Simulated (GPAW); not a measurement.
Here is a GPAW 26.7.0 calculation.

The input run.py:

```python
from ase import Atoms
from ase.eos import EquationOfState
from ase.io import Trajectory
from ase.units import GPa
from ase.parallel import parprint
from gpaw import GPAW, PW, setup_paths

setup_paths.insert(0, '.')

atoms = Atoms(['In', 'In', 'P', 'P'],
              cell=[[4.1681106533, 0.0, 0.0],
                    [-2.0840553266, 3.6096897115, 0.0],
                    [0.0, 0.0, 6.83999007]],
              scaled_positions=[[0.3333333333, 0.6666666667, 0.00019625],
                                [0.6666666667, 0.3333333333, 0.50019625],
                                [0.3333333333, 0.6666666667, 0.37480475],
                                [0.6666666667, 0.3333333333, 0.87480475]],
              pbc=True)

traj = Trajectory('eos.traj', 'w')
volumes, energies = [], []
for x in [0.94, 0.96, 0.98, 1.0, 1.02, 1.04, 1.06]:
    a = atoms.copy()
    a.set_cell(atoms.cell * x**(1 / 3), scale_atoms=True)
    calc = GPAW(mode=PW(600),
                xc='PBEsol',
                kpts={'size': (7, 7, 4), 'gamma': True},
                occupations={'name': 'fermi-dirac', 'width': 0.05},
                nbands=31,
                convergence={'density': 1e-05, 'energy': 1e-05},
                maxiter=150,
                txt=f'eos-{x:.2f}.txt')
    a.calc = calc
    energies.append(a.get_potential_energy(force_consistent=True))
    volumes.append(a.get_volume())
    p = -a.get_stress()[:3].mean() / GPa
    calc.write(f'eos-{x:.2f}.gpw')
    traj.write(a)
    parprint(f'{x:.2f} {volumes[-1]:10.4f} A^3 {energies[-1]:14.6f} eV {p:9.3f} GPa', flush=True)

v0, e0, B = EquationOfState(volumes, energies, eos='birchmurnaghan').fit()
parprint(f'V0 = {v0:.4f} A^3, E0 = {e0:.6f} eV, B0 = {B / GPa:.2f} GPa')
```

Potentials or basis: PAW data sets generated in the run's folder for this functional, pw.

Run with:

```console
$ gpaw-setup -f PBEsol In P
$ OMP_NUM_THREADS=1 mpirun -n 4 gpaw python run.py
```

(1) Predict the bulk modulus at fixed shape and positions.

(2) Predict the pressure derivative of the bulk modulus.

Results:

(1) 67 GPa.

(2) 4.7.

Caveat: the cell was scaled at fixed shape and fractional positions, which overstates the stiffness of a crystal with free parameters, most of all of layers and chains.

Cost: the PBEsol equation of state behind this (4 atoms in its input) took 2.9 min of wall time on 4 MPI ranks of Arm Neoverse N1. The host was shared, so the time is rough.
